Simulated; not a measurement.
Theory: DFT PBE, scalar-relativistic, plane waves, PAW. All cells share a 420 eV cutoff and Γ-centred k meshes spaced at most about 0.3 Å⁻¹ (about 0.25 or finer for metals, 2π included). No spin polarisation.

Temperature and zero-point effects are left out.

Compare these two cells of Ti₂C, each relaxed at this level.

1.

```xyz
6
Lattice="3.0765 0.0000 0.0000 0.0000 4.2748 0.0000 0.0000 0.0000 6.0594" Properties=species:S:1:pos:R:3 pbc="T T T"
Ti    0.0000    2.1374    3.8304
Ti    0.0000    2.1374    0.6510
Ti    1.5382    0.0000    2.2291
Ti    1.5382    0.0000    5.4084
C     1.5382    2.1374    5.2276
C     0.0000    0.0000    0.8319
```

2.

```xyz
3
Lattice="3.0641 0.0000 0.0000 -1.5321 2.6536 0.0000 0.0000 0.0000 4.9287" Properties=species:S:1:pos:R:3 pbc="T T T"
Ti    1.5321    0.8845    3.7696
Ti    0.0000    1.7691    1.1591
C     0.0000    0.0000    0.0000
```

Problem. Which would you expect to be lower, and how large is the difference?

Solution. Cell 1 is lower, by 9 meV/atom. Cell 1 has space group Pmmn (No. 59), 13.3 Å³/atom and no gap on its mesh; cell 2 has the anti-cadmium iodide type, space group P-3m1 (No. 164), 13.4 Å³/atom and no gap. Counting C atoms around Ti (those within 1.25 times the shortest such distance or 1.15 times the sum of covalent radii; a slash parts the counts of unlike sites), cell 1 has Ti 2/4 and cell 2 has Ti 3. Origin: cell 1, invented, then shaken at random and relaxed again; cell 2, invented. The lowest form computed isn't among them: it has space group Fd-3m (No. 227), 13.4 Å³/atom, is reached from a Materials Project cell and lies 44 meV/atom below the best shown. Checks on cell 1: no imaginary mode on a 2×2×1 q mesh.

For metals, differences of a few meV/atom aren't resolved. Cells relaxed within their symmetry can be saddle points. Some types were kept out of the candidates beforehand, so the set may lack a known form.
